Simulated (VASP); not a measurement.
# ZnO2 (Pa-3) in VASP: reference runs

How does ZnO2 come out in PBE? The cell is run as given and disturbed.

Program: VASP 6.6.1. These are calculated values, not measurements. Logs are shortened: lines on timing, memory, paths and dates and some standing lists are left out, and cuts for length are marked.

## (1) Starting point

The structure is cubic, space group Pa-3 (No. 205). The conventional cell has a = 4.957 Å, b = 4.957 Å, c = 4.957 Å, α = 90.00°, β = 90.00°, γ = 90.00°. Around Zn (site symmetry -3) lie 6 O at 2.14 Å. O (site symmetry 3) has 1 O at 1.50 Å as nearest neighbours.

The cell comes from a database or a generator and needn't be the stable form of this composition.

## (2) Single point, PBE

INCAR reads:

```
ALGO = Normal ; EDIFF = 1E-7
ENCUT = 520 ; GGA = PE
ISIF = 2 ; ISMEAR = -1
LASPH = T ; LCHARG = T
LELF = T ; LREAL = F
LVHAR = T ; LWAVE = F
NBANDS = 60 ; NELM = 60
PREC = Accurate ; SIGMA = 0.05
```

KPOINTS reads:

```
k-points
0
Gamma
  6 6 6
```

POSCAR reads:

```
ZnO2
1.0
    4.9573270000      0.0000000000      0.0000000000
    0.0000000000      4.9573270000      0.0000000000
    0.0000000000      0.0000000000      4.9573270000
Zn O
4 8
Direct
    0.0000000000      0.0000000000      0.0000000000
    0.5000000000      0.0000000000      0.5000000000
    0.5000000000      0.5000000000      0.0000000000
    0.0000000000      0.5000000000      0.5000000000
    0.5874170000      0.9125830000      0.0874170000
    0.9125830000      0.0874170000      0.5874170000
    0.0874170000      0.5874170000      0.9125830000
    0.4125830000      0.4125830000      0.4125830000
    0.5874170000      0.5874170000      0.5874170000
    0.9125830000      0.4125830000      0.0874170000
    0.0874170000      0.9125830000      0.4125830000
    0.4125830000      0.0874170000      0.9125830000
```

Potentials or basis: VASP PAW PBE potentials, release 64 (Zn, O).

Command:

```
$ cat potpaw_PBE.64/Zn/POTCAR potpaw_PBE.64/O/POTCAR > POTCAR
$ mpirun -np 1 vasp_std > vasp.out
```

OUTCAR:

```text
EDIFF = 1E-7
   ENCUT = 520
   GGA = PE
   ISIF = 2
   ISMEAR = -1
   LASPH = T
   LREAL = F
   NELM = 60
   PREC = Accurate

 ion  position               nearest neighbor table
   1  0.000  0.000  0.000-   5 2.14   6 2.14   7 2.14  10 2.14  11 2.14  12 2.14
   2  0.500  0.000  0.500-   5 2.14   6 2.14   8 2.14   9 2.14  11 2.14  12 2.14
   3  0.500  0.500  0.000-   5 2.14   7 2.14   8 2.14   9 2.14  10 2.14  12 2.14
   4  0.000  0.500  0.500-   6 2.14   7 2.14   8 2.14   9 2.14  10 2.14  11 2.14
   5  0.587  0.913  0.087-  12 1.50   2 2.14   3 2.14   1 2.14
   6  0.913  0.087  0.587-  11 1.50   2 2.14   4 2.14   1 2.14
   7  0.087  0.587  0.913-  10 1.50   3 2.14   4 2.14   1 2.14
   8  0.413  0.413  0.413-   9 1.50   3 2.14   4 2.14   2 2.14
   9  0.587  0.587  0.587-   8 1.50   3 2.14   4 2.14   2 2.14
  10  0.913  0.413  0.087-   7 1.50   3 2.14   4 2.14   1 2.14
  11  0.087  0.913  0.413-   6 1.50   2 2.14   4 2.14   1 2.14
  12  0.413  0.087  0.913-   5 1.50   2 2.14   3 2.14   1 2.14

  LATTYP: Found a simple cubic cell.
 ALAT       =     4.9573270000

  Lattice vectors:

 A1 = (   4.9573270000,   0.0000000000,   0.0000000000)
 A2 = (   0.0000000000,   4.9573270000,   0.0000000000)
 A3 = (   0.0000000000,   0.0000000000,   4.9573270000)

Analysis of symmetry for initial positions (statically):
=====================================================================
 Subroutine PRICEL returns:
 Original cell was already a primitive cell.

 Routine SETGRP: Setting up the symmetry group for a
 simple cubic supercell.

 Subroutine GETGRP returns: Found 24 space group operations
 (whereof  6 operations were pure point group operations)
 out of a pool of 48 trial point group operations.

The static configuration has the point symmetry S_6 .
 The point group associated with its full space group is T_h .

Analysis of symmetry for dynamics (positions and initial velocities):
=====================================================================
 Subroutine PRICEL returns:
 Original cell was already a primitive cell.

 Routine SETGRP: Setting up the symmetry group for a
 simple cubic supercell.

 Subroutine GETGRP returns: Found 24 space group operations
 (whereof  6 operations were pure point group operations)
 out of a pool of 48 trial point group operations.

The dynamic configuration has the point symmetry S_6 .
[... 128 lines left out ...]
   TEBEG  =    0.0;   TEEND  =   0.0 temperature during run
   PSTRESS=    0.0 pullay stress
   NELECT =      96.0000    total number of electrons
   NUPDOWN=      -1.0000    fix difference up-down
   EMIN   =  10.00;   EMAX   =-10.00  energy-range for DOS
   EFERMI =   0.00;   METHOD = LEGACY
   ISMEAR =    -1;   SIGMA  =   0.05  broadening in eV -4-tet -1-fermi 0-gaus
   EFERMI_NEDOS =   21; number of points for ismear=-14 and -15
   IALGO  =     38    algorithm
   IMIX   =      4    mixing-type and parameters
     AMIX     =   0.40;   BMIX     =  1.00
     AMIX_MAG =   1.60;   BMIX_MAG =  1.00
  volume/ion in A,a.u.               =      10.15        68.51
  Fermi-wavevector in a.u.,A,eV,Ry     =   1.512113  2.857480 31.109540  2.286487
  Thomas-Fermi vector in A             =   2.622081
   LORBIT       =      0    0 simple, 1 ext, 2 COOP (PROOUT), +10 PAW based schemes
   GGA     = PE    functional components
   LHFCALC =     F    Hartree Fock is set to
   AEXX    =    0.0000 exact exchange contribution
   IVDW    =     0    specifies the selected vdW correction
   LEPSILON=     F    determine dielectric tensor
   LRPA    =     F    only Hartree local field effects (RPA)
 non-spin polarized calculation
  energy-cutoff  :      520.00
  volume of cell :      121.83
 maximum number of plane-waves:      3328
 NGX is ok and might be reduce to    40
   NGX = 19   NGY = 19   NGZ = 19

 number of electron      96.0000002 magnetization

 Free energy of the ion-electron system (eV)
  ---------------------------------------------------
  ext. energy  EPLUGINS =         0.00000000
  ---------------------------------------------------
  free energy    TOTEN  =       -52.89857048 eV

  energy without entropy =      -52.89857048  energy(sigma->0) =      -52.89857048

 E-fermi :   3.7204     XC(G=0): -11.3498

 val. band max:        2.6608135126   @ k =   0.0000   0.0000   0.0000
 cond. band min:       4.8094300370   @ k =   0.1667   0.1667   0.1667
 fundamental gap:      2.1486165244
 Fermi energy:         3.7204249508

 k-point     1 :       0.0000    0.0000    0.0000
  band No.  band energies     occupation
      1     -19.4418      2.00000
      2     -18.7559      2.00000
      3     -18.7559      2.00000
      4     -18.7559      2.00000
      5     -13.2154      2.00000
      6     -13.2154      2.00000
[... 1501 lines left out ...]
     59       9.6812      0.00000
     60       9.6812      0.00000

------------------------ aborting loop because EDIFF is reached ----------------------------------------

  FORCE on cell =-STRESS in cart. coord.  units (eV):
  Direction    XX          YY          ZZ          XY          YZ          ZX
  --------------------------------------------------------------------------------------
  -------------------------------------------------------------------------------------
  Total       -0.0693115     -0.0693115     -0.0693115     -0.0000000      0.0000000     -0.0000000
  in kB       -0.9115351     -0.9115351     -0.9115351     -0.0000000      0.0000000     -0.0000000
  external PRESSURE =      -0.9115351 kB  Pullay stress =       0.0000000 kB

 VOLUME and BASIS-vectors are now :
 -----------------------------------------------------------------------------
  energy-cutoff  :      520.00
  volume of cell :      121.83
      direct lattice vectors                 reciprocal lattice vectors
     4.957327000  0.000000000  0.000000000     0.201721613  0.000000000  0.000000000
     0.000000000  4.957327000  0.000000000     0.000000000  0.201721613  0.000000000
     0.000000000  0.000000000  4.957327000     0.000000000  0.000000000  0.201721613

 POSITION                                       TOTAL-FORCE (eV/Angst)
 -----------------------------------------------------------------------------------
      0.00000      0.00000      0.00000         0.000000      0.000000     -0.000000
      2.47866      0.00000      2.47866         0.000000      0.000000     -0.000000
      2.47866      2.47866      0.00000         0.000000      0.000000     -0.000000
      0.00000      2.47866      2.47866         0.000000      0.000000     -0.000000
      2.91202      4.52397      0.43335         0.005118     -0.005118      0.005118
      4.52397      0.43335      2.91202        -0.005118      0.005118      0.005118
      0.43335      2.91202      4.52397         0.005118      0.005118     -0.005118
      2.04531      2.04531      2.04531        -0.005118     -0.005118     -0.005118
      2.91202      2.91202      2.91202         0.005118      0.005118      0.005118
      4.52397      2.04531      0.43335        -0.005118     -0.005118      0.005118
      0.43335      4.52397      2.04531         0.005118     -0.005118     -0.005118
      2.04531      0.43335      4.52397        -0.005118      0.005118     -0.005118
 -----------------------------------------------------------------------------------
    total drift:                               -0.000000      0.000000      0.000000

  FREE ENERGIE OF THE ION-ELECTRON SYSTEM (eV)
  ---------------------------------------------------
  free  energy   TOTEN  =       -52.8985704824 eV

  energy  without entropy=      -52.8985704822  energy(sigma->0) =      -52.89857048
```

OSZICAR:

```text
N       E                     dE             d eps       ncg     rms          rms(c)
DAV:   1     0.124255764832E+04    0.12426E+04   -0.45347E+04  2880   0.224E+03
DAV:   2     0.164611204765E+03   -0.10779E+04   -0.10125E+04  2920   0.589E+02
DAV:   3    -0.448466727336E+02   -0.20946E+03   -0.19995E+03  3272   0.227E+02
DAV:   4    -0.579364747767E+02   -0.13090E+02   -0.12888E+02  3340   0.610E+01
DAV:   5    -0.581458145017E+02   -0.20934E+00   -0.20865E+00  3164   0.767E+00    0.203E+01
DAV:   6    -0.530563414780E+02    0.50895E+01   -0.10147E+01  4708   0.495E+01    0.123E+01
DAV:   7    -0.529838185649E+02    0.72523E-01   -0.49599E+00  3184   0.116E+01    0.578E+00
DAV:   8    -0.529237207710E+02    0.60098E-01   -0.69150E-01  4004   0.679E+00    0.150E+00
DAV:   9    -0.528958901020E+02    0.27831E-01   -0.13721E-01  4296   0.526E+00    0.250E-01
DAV:  10    -0.528985410089E+02   -0.26509E-02   -0.26975E-02  3108   0.811E-01    0.167E-01
DAV:  11    -0.528985346687E+02    0.63403E-05   -0.16495E-03  3768   0.256E-01    0.268E-02
DAV:  12    -0.528985594373E+02   -0.24769E-04   -0.15979E-04  3228   0.804E-02    0.143E-02
DAV:  13    -0.528985697295E+02   -0.10292E-04   -0.19483E-05  3104   0.224E-02    0.262E-03
DAV:  14    -0.528985704624E+02   -0.73288E-06   -0.10205E-06  3212   0.652E-03    0.143E-03
DAV:  15    -0.528985704824E+02   -0.19974E-07   -0.16166E-07  2036   0.442E-03
   1 F= -.52898570E+02 E0= -.52898570E+02  d E =-.138754E-09
```

Run time: 6 min. Hardware: 1 thread of AMD EPYC, shared host; peak memory 0.27 GiB.

Results:

```yaml
Free_energy: -52.8986 eV
Pressure: -0.1 GPa
Largest_force: 0.009 eV/Å
Band_gap_on_the_k_mesh: 2.15 eV, indirect (least direct gap 2.29 eV)
```

Forces in eV/Å, atoms in the order of the input:
```
Zn   0.000  0.000  0.000
Zn   0.000  0.000  0.000
Zn   0.000  0.000  0.000
Zn   0.000  0.000  0.000
O    0.005 -0.005  0.005
O   -0.005  0.005  0.005
O    0.005  0.005 -0.005
O   -0.005 -0.005 -0.005
O    0.005  0.005  0.005
O   -0.005 -0.005  0.005
O    0.005 -0.005 -0.005
O   -0.005  0.005 -0.005
```

## (3) Single point, PBE (atoms moved at random, drawn with an rms of 0.05 Å)

INCAR reads:

```
SYSTEM = ZnO2
PREC = Accurate
ENCUT = 520
EDIFF = 1E-7
ISMEAR = -1
SIGMA = 0.05
LREAL = .FALSE.
LASPH = .TRUE.
NELM = 80
ALGO = Normal
ISIF = 2
LWAVE = .FALSE.
LCHARG = .TRUE.
GGA = PE
LELF = .TRUE.
LVHAR = .TRUE.
NBANDS = 60
```

KPOINTS reads:

```
Automatic mesh
0
G
  6 6 6
  0 0 0
```

POSCAR reads:

```
ZnO2
1.0
    4.9573270000      0.0000000000      0.0000000000
    0.0000000000      4.9573270000      0.0000000000
    0.0000000000      0.0000000000      4.9573270000
Zn O
4 8
Direct
    0.0061160000     -0.0044450000      0.0026310000
    0.5021380000     -0.0012930000      0.5058620000
    0.4996060000      0.4993010000     -0.0004920000
    0.0040990000      0.5009620000      0.5039160000
    0.5873800000      0.9110500000      0.0804630000
    0.9096300000      0.0891890000      0.5947760000
    0.0798420000      0.5984750000      0.9163340000
    0.4079560000      0.4046330000      0.4146280000
    0.5882460000      0.5864800000      0.5847290000
    0.9137340000      0.4227870000      0.0876700000
    0.0912830000      0.9050310000      0.4163480000
    0.4087050000      0.0889330000      0.9007350000
```

Potentials or basis: VASP PAW PBE potentials, release 64 (Zn, O).

Command:

```
$ cat potpaw_PBE.64/Zn/POTCAR potpaw_PBE.64/O/POTCAR > POTCAR
$ mpirun -np 1 vasp_std > vasp.out
```

OUTCAR:

```text
SYSTEM = ZnO2
   PREC = Accurate
   ENCUT = 520
   EDIFF = 1E-7
   ISMEAR = -1
   LREAL = .FALSE.
   LASPH = .TRUE.
   NELM = 80
   ISIF = 2
   GGA = PE

 ion  position               nearest neighbor table
   1  0.006  0.996  0.003-   7 2.05  12 2.11   6 2.13  11 2.14   5 2.15  10 2.21
   2  0.502  0.999  0.506-  12 2.06   8 2.11   6 2.12   9 2.12  11 2.14   5 2.19
   3  0.500  0.499  1.000-   5 2.13  10 2.13  12 2.14   9 2.15   8 2.16   7 2.18
   4  0.004  0.501  0.504-  11 2.09   8 2.11   7 2.13   6 2.14   9 2.14  10 2.15
   5  0.587  0.911  0.080-  12 1.53   3 2.13   1 2.15   2 2.19
[... 1745 lines left out ...]
  energy-cutoff  :      520.00
  volume of cell :      121.83
      direct lattice vectors                 reciprocal lattice vectors
     4.957327000  0.000000000  0.000000000     0.201721613  0.000000000  0.000000000
     0.000000000  4.957327000  0.000000000     0.000000000  0.201721613  0.000000000
     0.000000000  0.000000000  4.957327000     0.000000000  0.000000000  0.201721613

 POSITION                                       TOTAL-FORCE (eV/Angst)
 -----------------------------------------------------------------------------------
      0.03032      4.93529      0.01304        -0.265102      0.401787      0.117153
      2.48926      4.95092      2.50772         0.047020     -0.113944     -0.386344
      2.47671      2.47520      4.95489        -0.010100      0.022318      0.009464
      0.02032      2.48343      2.49808        -0.179677     -0.120011     -0.041599
      2.91183      4.51637      0.39888        -0.331572      0.381888     -0.065482
      4.50933      0.44214      2.94850         0.583603     -0.494868     -0.638709
      0.39580      2.96684      4.54257         0.646743     -0.133329     -0.410619
      2.02237      2.00590      2.05545         0.360267      0.431483     -0.005343
      2.91613      2.90737      2.89869        -0.251135     -0.311263     -0.114697
      4.52968      2.09589      0.43461        -0.452078     -0.654611      0.413644
      0.45252      4.48653      2.06397        -0.560360      0.801491      0.337194
      2.02608      0.44087      4.46524         0.412391     -0.210940      0.785337
 -----------------------------------------------------------------------------------
    total drift:                               -0.001505      0.001166     -0.000997

  FREE ENERGIE OF THE ION-ELECTRON SYSTEM (eV)
  ---------------------------------------------------
  free  energy   TOTEN  =       -52.7710142192 eV

  energy  without entropy=      -52.7710142177  energy(sigma->0) =      -52.77101422
```

OSZICAR:

```text
N       E                     dE             d eps       ncg     rms          rms(c)
DAV:   1     0.122433743262E+04    0.12243E+04   -0.45531E+04 13564   0.224E+03
DAV:   2     0.161182745388E+03   -0.10632E+04   -0.99834E+03 13584   0.585E+02
DAV:   3    -0.448880815131E+02   -0.20607E+03   -0.19691E+03 15300   0.226E+02
DAV:   4    -0.577464246826E+02   -0.12858E+02   -0.12664E+02 15584   0.610E+01
DAV:   5    -0.579511394711E+02   -0.20471E+00   -0.20403E+00 14932   0.762E+00    0.204E+01
DAV:   6    -0.529242377959E+02    0.50269E+01   -0.99372E+00 22696   0.502E+01    0.125E+01
DAV:   7    -0.528588077478E+02    0.65430E-01   -0.50752E+00 14800   0.118E+01    0.582E+00
DAV:   8    -0.527963039514E+02    0.62504E-01   -0.70405E-01 18920   0.683E+00    0.154E+00
DAV:   9    -0.527682892097E+02    0.28015E-01   -0.13458E-01 20256   0.534E+00    0.248E-01
DAV:  10    -0.527709787233E+02   -0.26895E-02   -0.28134E-02 14320   0.846E-01    0.168E-01
DAV:  11    -0.527709423623E+02    0.36361E-04   -0.10522E-03 15704   0.209E-01    0.465E-02
DAV:  12    -0.527710080428E+02   -0.65680E-04   -0.33761E-04 16580   0.120E-01    0.227E-02
DAV:  13    -0.527710135363E+02   -0.54935E-05   -0.37416E-05 16308   0.897E-02    0.108E-02
DAV:  14    -0.527710134909E+02    0.45369E-07   -0.13987E-05 17132   0.434E-02    0.350E-03
DAV:  15    -0.527710140561E+02   -0.56515E-06   -0.26237E-06 15052   0.124E-02    0.169E-03
DAV:  16    -0.527710142081E+02   -0.15208E-06   -0.28660E-07 10000   0.105E-02    0.117E-03
DAV:  17    -0.527710142192E+02   -0.11029E-07   -0.98182E-08  7680   0.222E-03
   1 F= -.52771014E+02 E0= -.52771014E+02  d E =-.148076E-08
```

Run time: 30 min. Hardware: 1 thread of AMD EPYC, shared host; peak memory 0.6 GiB.

Results:

| Item | Value |
| --- | --- |
| Free energy | -52.7710 eV |
| Pressure | -0.4 GPa |
| Largest force | 1.034 eV/Å |
| Band gap on the k mesh | 1.84 eV, indirect (least direct gap 2.06 eV) |

Forces in eV/Å, atoms in the order of the input:
```
Zn  -0.265  0.402  0.117
Zn   0.047 -0.114 -0.386
Zn  -0.010  0.022  0.009
Zn  -0.180 -0.120 -0.042
O   -0.332  0.382 -0.065
O    0.584 -0.495 -0.639
O    0.647 -0.133 -0.411
O    0.360  0.431 -0.005
O   -0.251 -0.311 -0.115
O   -0.452 -0.655  0.414
O   -0.560  0.801  0.337
O    0.412 -0.211  0.785
```

Stress tensor (GPa, compression positive):
```
-0.55  1.11 -0.67
 1.11 -0.30 -0.75
-0.67 -0.75 -0.22
```
